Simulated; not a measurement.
MoW: the effect of functional

MoW:

```
W Mo
1.0
     1.54704   -2.18869    0.00000
     1.54704    2.18869    0.00000
     0.00000    0.00000    4.39501
W Mo
1 1
Cartesian
  1.5470 0.0000 2.1975
  0.0000 0.0000 0.0000
```

The cell comes from a database or a generator and needn't be the stable form of this composition.

The cell isn't the ideal one: volume scaled by 0.94.

Alike in all runs:

* Program: an electronic-structure code
* Task: single point
* Potentials or basis: built-in PAW
* k mesh: 10 × 10 × 6
* Occupations: fermi-dirac, width 0.05 eV
* Spin: no spin polarisation

Problem. One run gave: pressure 13.8 GPa. Which functional did it use?
A. r2SCAN
B. PBEsol
C. LDA

Solution. B.

```csv
functional,cutoff,pressure (GPa)
LDA,420 eV (not typed: the program's choice for these potentials),8.0
PBEsol,420 eV (not typed: the program's choice for these potentials),13.8
r2SCAN,500 eV (not typed: the program's choice for these potentials),19.7
```

Caveats: the PAW data sets come from PBE, with cores solved anew for the run's functional, which leaves a small shift of forces and pressure.

Runs at the PBE level aren't shown here.

Wall-clock times with 2 atoms in the input: LDA single point, 3 s; PBEsol single point, 4.9 s; r2SCAN single point, 6.2 s. They ran on one thread of Intel Xeon at 2.3 GHz. This isn't a like-for-like benchmark. The hosts were shared, and the program was a development build.
